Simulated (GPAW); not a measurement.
The system is InTe.

```
Te In
1.0
     0.00000    3.08000    3.08000
     3.08000    0.00000    3.08000
     3.08000    3.08000    0.00000
Te In
1 1
Direct
  0.50000 0.50000 0.50000
  0.00000 0.00000 0.00000
```

Base run:

```yaml
Program: GPAW 26.7.0
Functional: LDA
Potentials_or_basis: the program's PAW data sets (release 1.2.1) made for this functional
Cutoff: 600 eV
Basis: pw
k_mesh: 8 × 8 × 8
Occupations: fermi-dirac, width 0.05 eV
Spin: no spin polarisation
```

Its results: pressure -1.7 GPa.

Q: The run is repeated on the same cell with these changes: functional from LDA to RPBE; band points from 100 to 80. What comes out?

A: Pressure 4.3 GPa.

Timing: of two timed runs behind this (inputs of 2 atoms), the shorter took 56 s of wall time and the longer 71 s, on one thread of Intel Xeon Platinum 8375C (Ice Lake). The hosts were shared with other jobs, which can slow a run.
